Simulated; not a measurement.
**Strain response of VH2**

Level of theory: DFT PBE, scalar-relativistic, plane waves, PAW. Settings: 420 eV cutoff, 12×12×8 k-mesh, Gaussian smearing of 0.10 eV, no spin polarisation.

Starting point, cell and atoms relaxed:

```yaml
crystal:
  lattice:
    - [2.10506, 2.10506, 0.00000]
    - [-2.10506, 2.10506, 0.00000]
    - [0.00000, 0.00000, 4.21012]
  atoms:
    - { symbol: V, position: [0.00000, 0.00000, 0.00000] }
    - { symbol: V, position: [0.50000, 0.50000, 0.50000] }
    - { symbol: H, position: [0.00000, 0.50000, 0.75000] }
    - { symbol: H, position: [0.50000, 0.00000, 0.75000] }
    - { symbol: H, position: [0.50000, 0.00000, 0.25000] }
    - { symbol: H, position: [0.00000, 0.50000, 0.25000] }
```

Deformation: shear that moves c along a by the strain times its height over the a-b plane, the cell held and the atoms relaxed, all within the symmetry that the strain leaves. Energies are extrapolated to zero smearing.

| strain (%) | ΔE (meV/atom) | a (Å) | b (Å) | c (Å) |
| --- | --- | --- | --- | --- |
| +0.0 | 0.0 | 2.977 | 2.977 | 4.210 |
| +1.0 | 0.2 | 2.977 | 2.977 | 4.210 |
| +2.0 | 0.7 | 2.977 | 2.977 | 4.211 |
| +3.0 | 1.6 | 2.977 | 2.977 | 4.212 |
| +4.0 | 2.9 | 2.977 | 2.977 | 4.213 |
| +6.0 | 6.5 | 2.977 | 2.977 | 4.218 |

(1) What stiffness (1/V) d²E/dε² at zero strain does a cubic fit over all points give?

## Answers

(1) A cubic fit gives (1/V) d²E/dε² = 91 GPa at zero strain (the shear constant for this plane and direction).

Wall time of the runs with 6 atoms in the input, where recorded: PBE single point, 5.2 s; PBE relaxation (5 runs), 24 to 36 s each. They ran on one thread (processor not recorded). The times give a sense of scale, and aren't a controlled comparison. The program was a development build.
